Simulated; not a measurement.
## SnF2: stable or not

It was relaxed at this level from a cell as deposited in COD.

All numbers below come from DFT PBE, scalar-relativistic, plane waves, PAW. Settings of the last relaxation (12-atom cell): 420 eV, 6×4×4 k points, Gaussian smearing of 0.02 eV, no spin polarisation.

```cif
data_structure
_symmetry_space_group_name_H-M 'P2_12_12_1'
_symmetry_Int_Tables_number 19
_cell_length_a 5.2637
_cell_length_b 5.3053
_cell_length_c 8.5825
_cell_angle_alpha 90.000
_cell_angle_beta 90.000
_cell_angle_gamma 90.000
_cell_volume 239.67
loop_
_atom_site_label
_atom_site_type_symbol
_atom_site_symmetry_multiplicity
_atom_site_Wyckoff_symbol
_atom_site_fract_x
_atom_site_fract_y
_atom_site_fract_z
_atom_site_occupancy
Sn1 Sn 4 a 0.75294 0.50469 0.12509 1
F1 F 4 a 0.01375 0.64127 0.95693 1
F2 F 4 a 0.89450 0.76141 0.29330 1
```

The zero of energy is the elements' standard structures at the same level (F₂ as a molecule); no fitted shifts are applied. The references include grey tin.

Problem. These tests were run: energy against the elements; phonons at Γ. What do they show?

Solution.

| test | result |
| --- | --- |
| energy against the elements | −2.266 eV/atom |
| phonons at Γ | lowest optical mode 32 cm⁻¹ |

It fails none of these tests. Competing phases weren't compared here. Phonons away from Γ weren't computed.

The run for the phonons used a 6×4×4 k mesh.

Wall times, where recorded: PBE single point (12 atoms), 8.6 s; PBE cell relaxation (2 runs, 12 atoms), 2.2 to 4.2 min each; PBE phonon run, 24 min. They ran on one thread of Intel Xeon 6975P-C (Granite Rapids). The times give a sense of scale, and aren't a controlled comparison. The hosts were shared, and the program was a development build.
